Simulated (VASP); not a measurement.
Wanted: the native input for a VASP 6.6.1 run.

* Task: relaxation of cell and atoms
* Functional: RPBE
* Potentials or basis: VASP PAW PBE potentials, release 64 (Fe, Si)
* Cutoff: 600 eV
* k mesh: 14 × 14 × 8
* Occupations: methfessel-paxton, width 0.1 eV
* Spin: no spin polarisation
* Further INCAR settings: ALGO = Normal; EDIFF = 1e-07; IBRION = 2; EDIFFG = -0.005; NSW = 90; ISIF = 3

The structure of FeSi2 (Linzhiite) lies in POSCAR:

```
FeSi2                                   
1.0
    2.7152599411      0.0000000000     -0.0000000000
    0.0000000000      2.7152599411      0.0000000000
    0.0000000000      0.0000000000      5.1628750150
  Fe              Si            
     1     2
Direct
     0.0000000000000000    0.0000000000000000    0.0000000000000000
     0.5000000000000000    0.5000000000000000    0.2727503764295543
     0.5000000000000000    0.5000000000000000    0.7272496235704458
```

The input as run:

INCAR

```
SYSTEM = FeSi2
PREC     = Accurate       ! precision mode
ENCUT    = 600            ! plane-wave cutoff, eV
EDIFF    = 1E-7           ! SCF threshold, eV
ISMEAR   = 1              ! smearing method
SIGMA    = 0.1            ! smearing width, eV
LREAL    = .FALSE.        ! projectors in reciprocal space
LASPH    = .TRUE.         ! aspherical terms in the spheres
NELM     = 80             ! most SCF steps
ALGO     = Normal         ! electronic algorithm
ISIF     = 3              ! what is computed and relaxed
LWAVE    = .FALSE.        ! write WAVECAR
LCHARG   = .FALSE.        ! write CHGCAR
GGA      = RP             ! functional
IBRION   = 2              ! ionic algorithm
NSW      = 90             ! ionic steps
EDIFFG   = -0.005         ! ionic threshold
```

KPOINTS

```
Automatic mesh
0
G
  14 14 8
  0 0 0
```

Potentials or basis: VASP PAW PBE potentials, release 64 (Fe, Si).

Launch:

```sh
$ cat potpaw_PBE.64/Fe/POTCAR potpaw_PBE.64/Si/POTCAR > POTCAR
$ mpirun -np 1 vasp_std > vasp.out
```

It gave:

```json
{
 "Relaxed volume": "12.69 Å³/atom",
 "Relaxed cell": "a = 2.716 Å, b = 2.716 Å, c = 5.163 Å, α = 90.00°, β = 90.00°, γ = 90.00°",
 "Space group after relaxing (to 0.05 Å)": "P4/mmm (No. 123)",
 "Energy gained by relaxing": "0.0 meV/atom",
 "Ionic steps": "3",
 "Pressure after relaxing": "0.0 GPa",
 "Band gap on the k mesh": "none (metal or under the smearing width)"
}
```

Caveat: the PAW data sets were made with another functional, which shifts forces and pressure a little.

It took 2.8 min on 1 thread of Intel(R) Xeon(R) Platinum 8259CL CPU @ 2.50GHz (Skylake/Cascade Lake), on a shared host, peak memory 0.25 GiB.
